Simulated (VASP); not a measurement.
Set up this calculation in VASP 6.6.1, as the native input.

```
Task                   : electric field gradients
Functional             : PBE
Potentials or basis    : VASP PAW PBE potentials, release 64 (Th, In_d)
Cutoff                 : 520 eV
k mesh                 : 7 × 7 × 7
Occupations            : fermi-dirac, width 0.08 eV
Spin                   : no spin polarisation
Dipole correction      : no
Further INCAR settings : ALGO = Normal; EDIFF = 1e-08; NBANDS = 34
```

The structure of ThIn3 lies in POSCAR:

```
ThIn3
1.0
    4.9600000000      0.0000000000      0.0000000000
    0.0000000000      4.9600000000      0.0000000000
    0.0000000000      0.0000000000      4.9600000000
Th In
1 3
Direct
    0.0000000000      0.0000000000      0.0000000000
    0.0000000000      0.5000000000      0.5000000000
    0.5000000000      0.0000000000      0.5000000000
    0.5000000000      0.5000000000      0.0000000000
```

One way to write it, as run:

INCAR

```
PREC = Accurate ; ENCUT = 520
EDIFF = 1E-8 ; ISMEAR = -1
SIGMA = 0.08 ; LREAL = F
LASPH = T ; NELM = 100
ALGO = Normal ; ISIF = 2
LWAVE = F ; LCHARG = F
GGA = PE ; LEFG = T
NBANDS = 34
```

KPOINTS

```
Automatic mesh
0
Gamma
  7 7 7
```

Potentials or basis: VASP PAW PBE potentials, release 64 (Th, In_d).

Launch:

```console
$ cat potpaw_PBE.64/Th/POTCAR potpaw_PBE.64/In_d/POTCAR > POTCAR
$ mpirun -np 1 vasp_std > vasp.out
```

It gave:

```
Pressure               : -6.3 GPa
Band gap on the k mesh : none (metal or under the smearing width)
```

Caveat: spin-orbit coupling is left out, which moves the levels of the heavy elements.

Run time: 3.2 min on 1 thread of Intel(R) Xeon(R) Platinum 8488C (Sapphire Rapids), on a shared host, peak memory 0.28 GiB.
